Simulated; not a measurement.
**Al₃Ni₂: clamped-ion strain scan**

Theory: DFT PBE, scalar-relativistic, plane waves, PAW. Cutoff 420 eV, Γ-centred 15×15×10 k-points, Gaussian smearing of 0.15 eV. No spin polarisation. A magnetic state may lie lower. Energies are free energies at this smearing, counted from the undisturbed cell; pressure is positive in compression.

The starting cell (relaxed at this level):

```
CELL_PARAMETERS angstrom
4.04274 0.00000 0.00000
-2.02137 3.50112 0.00000
0.00000 0.00000 4.90537
ATOMIC_POSITIONS crystal
Al 0.00000 0.00000 0.00000
Al 0.33333 0.66667 0.64762
Al 0.66667 0.33333 0.35238
Ni 0.33333 0.66667 0.14658
Ni 0.66667 0.33333 0.85342
```

The cell is strained by ε times the Voigt pattern (0, 1, 0, 0, 0, 0) (xx, yy, zz, yz, xz, xy; engineering shear) with fractional coordinates fixed. The cell is metallic on the mesh throughout.

```
      ε  ΔE (meV/atom) stress summed along the pattern (GPa, tension positive) pressure (GPa)
-0.0400           19.3                                                   -11.71             6.1
-0.0200            4.6                                                    -5.41             2.8
 0.0000            0.0                                                    -0.02             0.0
 0.0100            1.0                                                     2.37            -1.2
 0.0300            8.9                                                     6.61            -3.5
 0.0400           15.5                                                     8.48            -4.5
```

Time and hardware: 6 of the runs behind this (PBE single point; inputs of 5 atoms) took 24 to 68 s of wall time each (median 60 s), on one thread (processor not recorded). The program was a development build.
